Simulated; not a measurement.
Input and command of a plane-wave DFT calculation:

```yaml
crystal:
  lattice:
    - [5.779, 0.0, 0.0]
    - [0.0, 6.197, 0.0]
    - [0.0, 0.0, 2.914]
  atoms:
    - { symbol: Ge, position: [0.17, 0.625, 0.0] }
    - { symbol: Ge, position: [0.83, 0.375, 0.0] }
    - { symbol: Ge, position: [0.33, 0.125, 0.5] }
    - { symbol: Ge, position: [0.67, 0.875, 0.5] }
    - { symbol: Pt, position: [0.0, 0.0, 0.0] }
    - { symbol: Pt, position: [0.5, 0.5, 0.5] }
basis:
  ecutwfc: 420
kpoints:
  mp_grid: { grid: [6, 6, 12] }
hamiltonian:
  xc: pbesol
scf:
  occupations: { method: gaussian, width: 0.1 }
output:
  forces: true
  stress: true
  eigenvalues: true
```

```bash
dft run input.yaml --threads 1 --pin off --max-ram 2560MiB --backend cpu --events-out ev --progress --plain --runs-dir out
```

Processor: Intel(R) Xeon(R) Processor @ 2.50GHz (Skylake/Cascade Lake), 1 thread, on a host shared with other jobs.

Problem. Estimate time, memory and problem size.

Solution. About 64 s on 1 thread of Intel(R) Xeon(R) Processor @ 2.50GHz (Skylake/Cascade Lake) (shared host), peak memory 0.7 GiB. It solves 56 bands at 112 k points (the mesh reduced by the symmetry that the task leaves, which can be less than the crystal's) with about 2031 plane waves, in 7 SCF iterations.
